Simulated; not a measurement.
PHPbO4: field gradients at two levels of theory

Cell: a computed structure from the Materials Project (it need not be an observed phase), atoms as given.

```cif
data_PHPbO4
_symmetry_space_group_name_H-M 'Pc'
_symmetry_Int_Tables_number 7
_cell_length_a 4.7895
_cell_length_b 6.6349
_cell_length_c 5.8530
_cell_angle_alpha 90.000
_cell_angle_beta 96.725
_cell_angle_gamma 90.000
loop_
_atom_site_label
_atom_site_type_symbol
_atom_site_symmetry_multiplicity
_atom_site_Wyckoff_symbol
_atom_site_fract_x
_atom_site_fract_y
_atom_site_fract_z
H H 2 a 0.5033 0.4883 0.0016
P P 2 a 0.4945 0.7894 0.7501
Pb Pb 2 a 0.9989 0.2016 0.7462
O7 O 2 a 0.3713 0.6501 0.9277
O8 O 2 a 0.6188 0.6538 0.5631
O11 O 2 a 0.2583 0.9217 0.6250
O12 O 2 a 0.7387 0.9166 0.8715
```

One atom of each set is listed.

First run. All values are calculated (DFT, PBE, plane waves and PAW, scalar-relativistic, 420 eV cutoff, Γ-centred 5×3×4 k-points, Fermi–Dirac smearing 0.02 eV), not measured.

```csv
site,V_zz (10²¹ V/m²),η
H,0.74,0.32
P,1.67,0.19
Pb,-16.19,0.59
O7,9.10,0.42
O8,9.98,0.65
O11,9.16,0.67
O12,9.15,0.65
```

Second run. The same atoms and settings, except that spin–orbit coupling is included (fully relativistic PAW files).

Problem. Given the first result, estimate the second.

Solution. 

```json
{"site": "H", "V_zz": "0.74", "η": "0.32", "change of V_zz": "0.00"}
{"site": "P", "V_zz": "1.63", "η": "0.15", "change of V_zz": "-0.04"}
{"site": "Pb", "V_zz": "-17.02", "η": "0.57", "change of V_zz": "-0.83"}
{"site": "O7", "V_zz": "9.11", "η": "0.42", "change of V_zz": "+0.01"}
{"site": "O8", "V_zz": "9.99", "η": "0.65", "change of V_zz": "+0.01"}
{"site": "O11", "V_zz": "9.12", "η": "0.71", "change of V_zz": "-0.04"}
{"site": "O12", "V_zz": "9.09", "η": "0.71", "change of V_zz": "-0.06"}
```

The largest change of V_zz is on Pb, from -16.19 to -17.02. In per cent, |V_zz| changes by 0 on H, -3 on P, +5 on Pb, -1 to 0 on O (all sites that start above 0.5).

For the first run: The largest force is 0.3 eV/Å, so the atoms aren't at the calculated equilibrium and relaxing them would move these values.
For the second run: The largest force is 0.4 eV/Å, so the atoms aren't at the calculated equilibrium and relaxing them would move these values.

Cost: of two timed runs behind this (inputs of 14 atoms), the shorter needed 46 s of wall time and the longer 4.4 min, on one thread of Intel Xeon Platinum 8375C (Ice Lake). Launch command: `dft run input.yaml --threads 1 --pin off --max-ram 2560MiB --backend cpu --events-out ev --progress --plain --runs-dir out`. The hosts were shared with other jobs. The program was a development build.
